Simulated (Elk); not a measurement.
ZnSe: the change of band gap with volume per atom

Results calculated with Elk 11.2.3 patched, not measured. All-electron APW+lo DFT of a crystal at fixed atoms; Kohn-Sham levels at symmetry points; band -1 is the highest filled and +1 the lowest empty one at that point, spin up along a +z start moment, with the sphere and l that carry most of the state.

Cell of the first row (space group F-43m, No. 216):
```
cell vectors (Å)
   0.0000     2.7760     2.7760
   2.7760     0.0000     2.7760
   2.7760     2.7760     0.0000
atoms (fractions of the cell vectors)
Zn  0.00000  0.00000  0.00000
Se  0.75000  0.75000  0.75000
```

Settings of every row: method all-electron APW+lo; functional PBE; relativity scalar; k mesh 7x7x7; filling fermi-dirac; smearing width 0.0272 eV; radius times cutoff 8; density cutoff 16 1/bohr; wave l max 10; potential l max 7; inner l max 3; radial mesh scale 2; empty states per atom 8; radial step 4; loop limit 120; point nuclei yes; added local orbitals none.

Atom:
```csv
element,start moment (sign of the seed field),sphere radius (Å)
Zn,0,1.1271
Se,0,1.1271
```

Limits: semilocal functionals tend to give too small a gap; no spin-orbit coupling, which shifts gaps with heavier elements (ZnSe).

```csv
row,volume per atom (Å³),band gap (eV),smallest direct gap on path (eV)
1,21.391,1.534,1.534
2,21.846,?,?
3,22.301,1.361,1.361
4,22.529,1.32,1.32
5,22.757,1.279,1.279
6,22.984,1.24,1.24
7,23.212,1.2,1.2
8,23.667,1.124,1.124
9,24.122,1.05,1.05
```

Question: what band gap should row 2 give?

Worked fit of band gap. Take t = volume per atom − 23, in Å³. The shown rows have t = -1.609, -0.699, -0.471, -0.243, -0.016, 0.212, 0.667, 1.122. Least squares give band gap = 1.2366 − 0.17377 × t + 0.0068 × t² eV; a straight line predicts inner rows, each left out in turn, worse (root mean square 0.004 against 0.00042 eV). The rows lie off it by 0.000, 0.000, 0.000, 0.000, 0.001, 0.000, 0.000, 0.000. The withheld row has t = -1.154, so the fit gives 1.2366 − 0.17377 × (-1.154) + 0.0068 × (-1.154)² = 1.446 eV.

The calculation gave 1.446 eV. The fit meets it to the printed digit.

The other values of row 2: smallest direct gap on path 1.446 eV.

Run times: 9 timed runs behind this (inputs of 2 atoms) needed 73 s to 2 min of wall time each (median 78 s), on one thread of Arm Neoverse N1. Launch command: `OMP_NUM_THREADS=1 elk`. The hosts were shared with other jobs.
